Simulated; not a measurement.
P on a Si site in SiGe

Computed with DFT PBE, scalar-relativistic, plane waves, PAW. (420 eV cutoff, 2×2×2 k-mesh, shifted by half a step, Gaussian smearing of 0.01 eV, collinear spin in charge 0 alone)

Host crystal, relaxed:

```xyz
2
Lattice="0.0000 2.7991 2.7991 2.7991 0.0000 2.7991 2.7991 2.7991 0.0000" Properties=species:S:1:pos:R:3 pbc="T T T"
Si    0.0000    0.0000    0.0000
Ge    4.1987    4.1987    4.1987
```

Supercell of 32 atoms, rows in host cell vectors: 3 -1 -1; -1 3 -1; -1 -1 3. Atoms relax at the host's cell, keeping the symmetry that the supercell leaves at the site. The cell is small, so energies carry finite-size errors of tenths of an eV. The host's Kohn–Sham gap is 0.61 eV. Atoms are taken from and returned to the elements' standard states. Charged cells are corrected for image charges with the computed static dielectric tensor (mean 15.2) and aligned with the host's potential at far atoms (alignment terms reach 0.09 eV; the program doubts the alignment in some charges, where it is up to 0.09 eV). No band-filling term is added, and the Fermi level counts from the host's valence band top.

Defect: P on a Si site set at (0.000, 0.000, 0.000) of the host cell. Before relaxation its nearest neighbours are 4 Ge at 2.42 Å.

```json
{"charge": "+1", "E_f at the valence band top (eV)": "-0.03", "over the neutral state (eV)": "-0.46", "moment (μB)": "0.00", "largest move (Å)": "0.02", "atoms near the site": "4 Ge at 2.44 Å"}
{"charge": "0", "E_f at the valence band top (eV)": "0.43", "over the neutral state (eV)": "0.00", "moment (μB)": "0.50", "largest move (Å)": "0.02", "atoms near the site": "4 Ge at 2.44 Å"}
{"charge": "-1", "E_f at the valence band top (eV)": "1.11", "over the neutral state (eV)": "0.68", "moment (μB)": "0.00", "largest move (Å)": "0.02", "atoms near the site": "4 Ge at 2.44 Å"}
```

Among the charges computed the stable one is +1 at the valence band top, changing to 0 at 0.46 eV. In charge -1 the extra carrier would gain by moving to a band edge of the host, so it isn't bound in the gap. In charge 0 the cell has partly filled bands: a level of the defect may be part filled, the carrier may sit in the host's bands, or levels may cross between the k points, so transitions that involve it are doubtful. Fractional moments come from partly filled bands of the small cell.

Cost: 7 of the runs behind this (inputs of 2 to 32 atoms) needed 1.4 to 67 s of wall time each (median 7.3 s), on 1 to 4 threads (processor not recorded). Of these: PBE single point, 7.3 s on 4 threads; PBE relaxation (3 runs), 23 to 67 s each on 4 threads. Launch command of the longest: `dft run input.yaml --threads 4 --pin off --max-ram 6144MiB --backend cpu --events-out ev --progress --plain --runs-dir out`. The times give a sense of scale, and aren't a controlled comparison. The program was a development build.
